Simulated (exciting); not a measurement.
Crystal: LiBr.

```
CELL_PARAMETERS angstrom
0.00000 2.75065 2.75065
2.75065 0.00000 2.75065
2.75065 2.75065 0.00000
ATOMIC_POSITIONS crystal
Br 0.50000 0.50000 0.50000
Li 0.00000 0.00000 0.00000
```

Base run:

- Program: exciting sodium
- Functional: PBE
- Potentials or basis: all-electron LAPW+lo, shipped species files, valence relativity zora
- rgkmax: 7.6
- k mesh: 8 × 8 × 8
- Occupations: gaussian, width 0.05 eV
- Spin: no spin polarisation

Its results: band gap on the k mesh 4.94 eV, direct.

The run is repeated on the same cell with these changes: functional from PBE to RPBE; occupations from gaussian, width 0.05 eV to gaussian, width 0.02 eV. What comes out?

Band gap on the k mesh 5.16 eV, direct.

Caveats: this treatment of relativity tilts energy against volume in heavier elements, by up to 2 % in the volume.

Wall times with 2 atoms in the input: PBE single point, 1.7 min; RPBE single point, 1.8 min. They ran on one thread of Arm Neoverse V2. The times give a sense of scale, and aren't a controlled comparison. The hosts were shared with other jobs.
